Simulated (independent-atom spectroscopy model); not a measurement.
## Electron backscattering and penetration of SmP

Material: SmP, density 6.302 g/cm³ (from a cell in the Crystallography Open Database). Monte Carlo simulation with 6000 electron tracks, free-atom Dirac elastic cross sections and the Joy-Luo stopping power; no straggling, secondaries or channelling.

Beam tilt 0° from the normal.

```tsv
beam (keV)	backscatter coefficient	mean exit energy / beam energy	depth holding 99 % of tracks (nm)	median deposition depth (nm)	radius holding 90 % of exits (nm)
2	0.36	0.70	52	15	23
5	0.37	0.73	180	53	89
7	0.38	0.73	290	86	150
```

Run: 0.45 s of CPU time on 1 thread of Intel(R) Xeon(R) Processor @ 2.60GHz (shared host), peak memory 0.87 GiB.
